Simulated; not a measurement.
## Ni3Sn, space group Fm-3m: a comparison of functionals at one structure, step by step

Computed with the program's Python interface.

Notebook, run cell by cell (the value of a cell's last expression is shown):

In [1]:
```python
from dataclasses import dataclass
import warnings

import dft
from tabulate import tabulate
```

In [2]:
```python
@dataclass(frozen=True)
class Settings:
    occupations: str = "Fermi-Dirac"
    sigma: float = 0.05
    mesh: tuple[int, ...] = (6, 6, 6)
    scf_tol: float = 1e-10
    ecut: int = 510


settings = Settings()
```

In [3]:
```python
warnings.simplefilter("ignore", dft.DeckWarning)
```

In [4]:
```python
lattice = dft.Lattice.of(
    [0.0, 2.99, 2.99],
    [2.99, 0.0, 2.99],
    [2.99, 2.99, 0.0],
)
sites = [
    ("Ni", [0.5, 0.5, 0.5]),
    ("Ni", [0.25, 0.25, 0.25]),
    ("Ni", [0.75, 0.75, 0.75]),
    ("Sn", [0.0, 0.0, 0.0]),
]
cell = dft.Crystal(lattice=lattice)
for symbol, position in sites:
    cell = cell.atom(symbol, position)
cell = cell.moments(Ni=1.5)
```

In [5]:
```python
cell.resolved().sites[-1]
```
Out [5]:
```text
Site(symbol='Sn', position=(0.0, 0.0, 0.0), moment=None, axis=None, held=None, saved=None)
```

In [6]:
```python
job = cell.calculation()
job = job.occupations(settings.occupations, width=settings.sigma)
job = job.kpoints(mesh=settings.mesh)
job = job.spin("collinear")
job = job.pseudopotentials("paw").scf(tolerance=settings.scf_tol)
job = job.basis(settings.ecut).stress()
```

In [7]:
```python
rows = []
for value in ["pbesol", "blyp", "lda"]:
    summary = job.functional(value).run(threads=1).report
    rows.append((value, summary["free_energy_ev"] / len(summary["lattice"]["sites"]), summary["n_iterations"], sum(summary["stress_gpa"][i][i] for i in range(3)) / 3, summary["magnetization_mub"], summary["n_kpoints"]))
```
```text
RunWarning: the starting moments were not kept: the SCF closed with an absolute magnetisation of 9.2e-8 μB, where they sum to 4.5 μB in size (3 sites). That is at most 0.1 of that sum. Measured as dr2_m measures the in/out step, that magnetisation stands [...]
```

In [8]:
```python
print(tabulate(rows, headers=["functional", "F/atom (eV)", "iterations", "P (GPa)", "moment (muB)", "k-points"], floatfmt=".4f", tablefmt="simple"))
```
```text
functional      F/atom (eV)    iterations    P (GPa)    moment (muB)    k-points
------------  -------------  ------------  ---------  --------------  ----------
pbesol           -5841.3043            18   -10.6813         -0.0000          16
blyp             -5896.3645            17     4.8899         -0.0000          16
lda              -5800.0171            18   -16.0398          0.0000          16
```

From lowest to highest: LDA (-16.0 GPa), PBEsol (-10.7 GPa) and BLYP (4.9 GPa). At a fixed cell a lower pressure usually means a smaller equilibrium volume, so LDA prefers the smallest cell and BLYP the largest.

Caveats:
- The SCF didn't keep the moments it started from (some shrank, vanished or turned); what is printed is the state reached.
- BLYP can be off by several per cent in the lattices of metals, and by several GPa in the pressure at a fixed cell.
- For a metal this k-point mesh is coarse: on a finer one energies can move by several to tens of meV an atom and pressures by half a GPa or more, differences at one mesh by less.
- The overall sign of a collinear moment is arbitrary, and semilocal functionals can give small moments to compounds that are paramagnetic.
- Pressure is positive in compression.
- The starting cell is as deposited in a crystallographic database; the results hold for this polymorph, which needn't be the stable one.
- Warnings are shown shortened and without file and line.
- Total energies of different functionals can't be compared; pressures, moments and gaps at this one structure can.
- The script silences the warnings on its input, which a real study should read.
- Run time: 35 s on 1 thread of Arm Neoverse V2, on a shared host, peak memory 0.51 GiB.
